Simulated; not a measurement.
Input and command of a calculation (plane waves; scalar-relativistic PAW potentials unless the input names others):

```yaml
crystal:
  lattice:
    - [3.21912924, 0.0, 0.0]
    - [0.0, 3.21912924, 0.0]
    - [0.0, 0.0, 3.21912924]
  atoms:
    - { symbol: Zn, position: [0.5, 0.5, 0.5] }
    - { symbol: Au, position: [0.0, 0.0, 0.0] }
basis:
  ecutwfc: 420
kpoints:
  mp_grid: { grid: [14, 14, 14] }
hamiltonian:
  xc: pbe
  pseudopotentials: { kind: nc }
scf:
  occupations: { method: gaussian, width: 0.1 }
  max_iter: 80
output:
  forces: true
  eigenvalues: true
  stress: true
magnetization:
  spin_polarized: true
  spin_orbit: true
```

```bash
dft run input.yaml --threads 1 --pin off --max-ram 1331MiB --backend cpu --events-out ev --progress --plain --runs-dir out
```

Question: What will the program do with this input?

Answer: The program refuses it, because of spin-orbit coupling on scalar files and without noncollinear: true (magnetization: not typed → {"spin_polarized": true, "spin_orbit": true}; hamiltonian.pseudopotentials: not typed → {"kind": "nc"}). Without those keys it is accepted.

Abridged log:
```
Error: 2 input errors — fix all and re-run
  1. inconsistent input (magnetization.spin_orbit, magnetization.noncollinear): true requires noncollinear: true — spin–orbit coupling acts on 2-spinor wavefunctions; set both flags
  2. inconsistent input (magnetization.spin_orbit, hamiltonian.pseudopotentials.kind): true requires a fully-relativistic hamiltonian.pseudopotentials.kind (nc_fr or paw_fr), or kind: all_electron without datasets and paw, which then solves Dirac's equation on LAPW. paw_fr resolves this project's PAW files (source: dft) by j as it reads them
```